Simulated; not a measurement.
Debugging a single point of ZnSe, space group F-43m (Python API).

Interactive session:
```pycon
>>> import dft as az
>>> from ase import Atoms
>>> import numpy as np
>>> FILLING = "Fixed"
>>> FUNCTIONAL = "pbe"
>>> KGRID = (3, 3, 3)
>>> MAX_ITERATIONS = 100
>>> atoms = Atoms(
...     ["Zn", "Se"],
...     scaled_positions=[
...         (0.0, 0.0, 0.0),
...         (0.25, 0.25, 0.25),
...     ],
...     cell=[
...         (0.0, 5.355032, 5.355032),
...         (5.355032, 0.0, 5.355032),
...         (5.355032, 5.355032, 0.0),
...     ],
...     pbc=True,
... )
>>> structure = az.Crystal.from_ase(atoms)
>>> [site.symbol for site in structure.resolved().sites]
['Zn', 'Se']
>>> # the calculation
>>> model = (
...     structure.calculation()
...     .occupations(FILLING)
...     .pseudopotentials("paw")
...     .basis(41 * az.Ry)
...     .functional(FUNCTIONAL)
...     .kpoints(*KGRID)
...     .scf(max_iterations=MAX_ITERATIONS)
...     .density()
...     .density_of_states(energy_step=0.1, projected=True)
... )
>>> history = []
>>> res = model.session().plan().execute(on_event=lambda event: history.append(event["data"]["dr2_ev"]) if event["event"] == "scf_iter" else None)
RunWarning: a fill by count may have filled part of one level: at k-index 0 the highest filled band, -4.110121 eV, and the lowest empty band, -4.110121 eV, stand 6.484e-14 eV apart, within the [...]
>>> report = res.report
>>> report["n_iterations"], report["closed_by"]
(10, 'deck_thresholds')
>>> type(res).__name__, type(report).__name__
('RunOutcome', 'dict')
>>> print("density residual by iteration (eV):", " ".join(f"{value:.1e}" for value in history[:40]))
density residual by iteration (eV): 1.1e-01 8.3e-02 5.0e-03 1.3e-02 2.6e-03 1.3e-05 8.2e-05 2.1e-07 1.9e-07 4.9e-09
>>> for key in ("converged", "n_iterations", "n_electrons", "n_kpoints", "n_pw", "n_symmetry_ops", "free_energy_ev", "fermi_energy_ev"):
...     print(f"{key:18s} {report[key]}")
...
converged          True
n_iterations       10
n_electrons        28.0
n_kpoints          4
n_pw               9257
n_symmetry_ops     24
free_energy_ev     -8783.934278195682
fermi_energy_ev    -4.110121145246862
>>> for term in (az.EnergyTerm.SMEARING, az.EnergyTerm.DISPERSION):
...     print(f"F without {term.name.lower()}: {az.free_energy_without(report, term):.5f} eV")
...
F without smearing: -8783.93428 eV
F without dispersion: -8783.93428 eV
>>> rho = res.density()
>>> total = sum(ch.density_e_per_ang3 for ch in rho.channels[:2]) if len(rho.channels) < 3 else rho.channels[0].density_e_per_ang3
>>> print("grid", rho.dims, "electrons", round(float(total.mean() * rho.cell_volume_ang3), 4))
grid (60, 60, 60) electrons 28.0
>>> print(f"density range {total.min():.4f} to {total.max():.4f} e/A^3")
density range -0.0001 to 46.1196 e/A^3
>>> print(np.array2string(total[:: max(rho.dims[0] // 8, 1), :: max(rho.dims[1] // 8, 1), 0], precision=3, suppress_small=True))
[[46.12   0.479  0.023  0.003  0.002  0.002  0.006  0.072  4.004]
 [ 0.479  0.047  0.008  0.01   0.013  0.008  0.014  0.128  0.809]
 [ 0.023  0.008  0.018  0.049  0.037  0.011  0.011  0.036  0.04 ]
 [ 0.003  0.01   0.049  0.078  0.027  0.005  0.003  0.004  0.003]
 [ 0.002  0.013  0.037  0.027  0.007  0.001  0.     0.001  0.001]
 [ 0.002  0.008  0.011  0.005  0.001  0.     0.     0.     0.001]
 [ 0.006  0.014  0.011  0.003  0.     0.     0.     0.     0.003]
 [ 0.072  0.128  0.036  0.004  0.001  0.     0.     0.003  0.027]
 [ 4.004  0.809  0.04   0.003  0.001  0.001  0.003  0.027  0.499]]
>>> # d-band centre and width over a window about the Fermi level
>>> dos = res.density_of_states()
>>> energy = np.asarray(dos.energies_ev) - dos.fermi_ev
>>> window = (energy > -10) & (energy < 4)
>>> for index, site in enumerate(res.projected_density_of_states().sites):
...     for shell in site.shells:
...         if shell.l == 2:
...             g = sum(np.sum(part.g_bin_mean_per_ev, axis=0) for part in shell.curves)[window]
...             if g.sum() > 1e-6:
...                 centre = (g * energy[window]).sum() / g.sum()
...                 width = np.sqrt((g * (energy[window] - centre) ** 2).sum() / g.sum())
...                 print(f"site {index} {site.species} {shell.label}: centre {centre:.3f} eV, rms width {width:.3f} eV")
...
site 0 Zn 3D: centre -5.216 eV, rms width 0.026 eV
site 1 Se 3D: centre -1.121 eV, rms width 1.362 eV
```

No error stopped it. What is wrong with the input all the same?

The fault: lengths in bohr are read as angstrom. The change:

```diff
--- before
+++ after
@@
 FUNCTIONAL = "pbe"
-KGRID = (3, 3, 3)
+KGRID = (5, 5, 5)
 MAX_ITERATIONS = 100
@@
     cell=[
-        (0.0, 5.355032, 5.355032),
-        (5.355032, 0.0, 5.355032),
-        (5.355032, 5.355032, 0.0),
+        (0.0, 2.8338, 2.8338),
+        (2.8338, 0.0, 2.8338),
+        (2.8338, 2.8338, 0.0),
     ],
```

Typed at the interpreter:
```pycon
[earlier lines as before]
>>> KGRID = (5, 5, 5)
>>> MAX_ITERATIONS = 100
>>> atoms = Atoms(
...     ["Zn", "Se"],
...     scaled_positions=[
...         (0.0, 0.0, 0.0),
...         (0.25, 0.25, 0.25),
...     ],
...     cell=[
...         (0.0, 2.8338, 2.8338),
...         (2.8338, 0.0, 2.8338),
...         (2.8338, 2.8338, 0.0),
...     ],
...     pbc=True,
... )
>>> structure = az.Crystal.from_ase(atoms)
>>> [site.symbol for site in structure.resolved().sites]
['Zn', 'Se']
>>> # the calculation
>>> model = (
...     structure.calculation()
...     .occupations(FILLING)
...     .pseudopotentials("paw")
...     .basis(41 * az.Ry)
...     .functional(FUNCTIONAL)
...     .kpoints(*KGRID)
...     .scf(max_iterations=MAX_ITERATIONS)
...     .density()
...     .density_of_states(energy_step=0.1, projected=True)
... )
>>> history = []
>>> res = model.session().plan().execute(on_event=lambda event: history.append(event["data"]["dr2_ev"]) if event["event"] == "scf_iter" else None)
>>> report = res.report
>>> report["n_iterations"], report["closed_by"]
(6, 'deck_thresholds')
>>> type(res).__name__, type(report).__name__
('RunOutcome', 'dict')
>>> print("density residual by iteration (eV):", " ".join(f"{value:.1e}" for value in history[:40]))
density residual by iteration (eV): 9.6e-05 1.9e-05 6.7e-06 8.8e-07 2.5e-07 3.2e-09
>>> for key in ("converged", "n_iterations", "n_electrons", "n_kpoints", "n_pw", "n_symmetry_ops", "free_energy_ev", "fermi_energy_ev"):
...     print(f"{key:18s} {report[key]}")
...
converged          True
n_iterations       6
n_electrons        28.0
n_kpoints          10
n_pw               1363
n_symmetry_ops     24
free_energy_ev     -8789.511193418974
fermi_energy_ev    6.787048544176584
>>> for term in (az.EnergyTerm.SMEARING, az.EnergyTerm.DISPERSION):
...     print(f"F without {term.name.lower()}: {az.free_energy_without(report, term):.5f} eV")
...
F without smearing: -8789.51119 eV
F without dispersion: -8789.51119 eV
>>> rho = res.density()
>>> total = sum(ch.density_e_per_ang3 for ch in rho.channels[:2]) if len(rho.channels) < 3 else rho.channels[0].density_e_per_ang3
>>> print("grid", rho.dims, "electrons", round(float(total.mean() * rho.cell_volume_ang3), 4))
grid (32, 32, 32) electrons 28.0
>>> print(f"density range {total.min():.4f} to {total.max():.4f} e/A^3")
density range 0.0127 to 46.1606 e/A^3
>>> print(np.array2string(total[:: max(rho.dims[0] // 8, 1), :: max(rho.dims[1] // 8, 1), 0], precision=3, suppress_small=True))
[[46.161  4.103  0.326  0.17   0.161  0.17   0.326  4.103]
 [ 4.103  0.559  0.323  0.396  0.396  0.323  0.559  4.103]
 [ 0.326  0.323  0.568  0.749  0.568  0.323  0.326  0.503]
 [ 0.17   0.396  0.749  0.749  0.396  0.17   0.109  0.109]
 [ 0.161  0.396  0.568  0.396  0.161  0.061  0.039  0.061]
 [ 0.17   0.323  0.323  0.17   0.061  0.024  0.024  0.061]
 [ 0.326  0.559  0.326  0.109  0.039  0.024  0.039  0.109]
 [ 4.103  4.103  0.503  0.109  0.061  0.061  0.109  0.503]]
>>> # d-band centre and width over a window about the Fermi level
>>> dos = res.density_of_states()
>>> energy = np.asarray(dos.energies_ev) - dos.fermi_ev
>>> window = (energy > -10) & (energy < 4)
>>> for index, site in enumerate(res.projected_density_of_states().sites):
...     for shell in site.shells:
...         if shell.l == 2:
...             g = sum(np.sum(part.g_bin_mean_per_ev, axis=0) for part in shell.curves)[window]
...             if g.sum() > 1e-6:
...                 centre = (g * energy[window]).sum() / g.sum()
...                 width = np.sqrt((g * (energy[window] - centre) ** 2).sum() / g.sum())
...                 print(f"site {index} {site.species} {shell.label}: centre {centre:.3f} eV, rms width {width:.3f} eV")
...
site 0 Zn 3D: centre -6.121 eV, rms width 0.809 eV
site 1 Se 3D: centre -4.030 eV, rms width 3.274 eV
```

Notes:
- Total energies depend on the potentials; only differences at equal settings carry meaning. A total without «per atom» is that of the cell as typed.
- Along an axis with an odd division the mesh misses the point at one half; a gap read on a finite mesh is an upper bound on this functional's gap.
- Semilocal gaps usually lie well under measured ones.
- The Fermi level of a run with fixed occupations marks the highest occupied state on its mesh, not mid-gap.
- The zero of the levels is a convention of the potentials, so an absolute Fermi energy is no work function.
- Projections exist only for the shells that the potentials hold, some of them semicore, and samples at single energies can miss narrow peaks.
- The crystal has a gap of about 1.29 eV on the mesh; bins of finite width blur the band edges.
- Densities and potentials on the grid are those of the valence electrons, and inside the cores they hang on the potentials used.
- The structure is a deposited one; some such entries were measured under pressure or heat, so a shift against it needn't be the functional's error alone.
- The computed bands are complete only to about 5.8 eV above the Fermi level; beyond that the density of states is undercounted.
- A band centre counts only the states inside the window taken.
- Finished in 2.1 s on 1 thread of Arm Neoverse V1 (shared host), peak memory 0.37 GiB.
